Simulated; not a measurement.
A series in volume per atom on MgAu

All results are calculated. Periodic Kohn-Sham DFT of a crystal at fixed atoms; pressure and stress are positive in compression; the energy is the free energy less that of spherical unpolarised free atoms; site moments are those in the method's own spheres, positive along +z.

Cell of the first row (space group Pm-3m, No. 221):
```
CELL_PARAMETERS angstrom
3.19300 0.00000 0.00000
0.00000 3.19300 0.00000
0.00000 0.00000 3.19300
ATOMIC_POSITIONS crystal
Mg 0.50000 0.50000 0.50000
Au 0.00000 0.00000 0.00000
```

Settings of every row: method frozen-core PAW; functional PBE; relativity scalar; k mesh 11x11x11; filling fermi-dirac; smearing width 0.05 eV; wave cutoff 420 eV; paw set soft_2.

Atom start moment: 0 on all atoms.

Limits: no spin-orbit coupling on heavy atoms.

```
row  volume per atom (Å³)  pressure (GPa)
  1                16.277               ?
  2                16.961            6.03
  3                17.307           3.907
  4                17.653           2.011
  5                18.345          -1.195
```

Question: what pressure should row 1 give?

Worked fit of pressure. Take u = (V_r/V)^(2/3) − 1 with V_r = 17.48 Å³ an atom, which is twice the finite (Eulerian) strain; such expansions in the strain, on which the Birch-Murnaghan equation of state is built, carry the rest volume and the bulk modulus. The shown rows have u = 0.0203, 0.00665, -0.00654, -0.03169. Least squares give pressure = 2.9325 + 143.849 × u + 429.35 × u² GPa; a straight line predicts inner rows, each left out in turn, worse (root mean square 0.18 against 0.0023 GPa). The rows lie off it by 0.000, -0.001, 0.001, 0.000. The pressure vanishes at u = -0.0218, or V = 18.07 Å³ an atom, and there the bulk modulus at fixed shape and fractions is B = −V dP/dV = (2/3)(1 + u) dP/du = 81.6 GPa. The withheld row has u = 0.04868, so the fit gives 2.9325 + 143.849 × (0.04868) + 429.35 × (0.04868)² = 10.953 GPa.

The calculation gave 10.995 GPa. The fit lies 0.042 GPa (0.34 % of the column's range) below it; its largest miss of a shown row is 0.001 GPa. This row lies beyond the range of the fit.

Run times: 5 timed runs behind this (inputs of 2 atoms) needed 3 to 15 s of wall time each (median 3 s), on one thread (processor not recorded). The program was a development build.
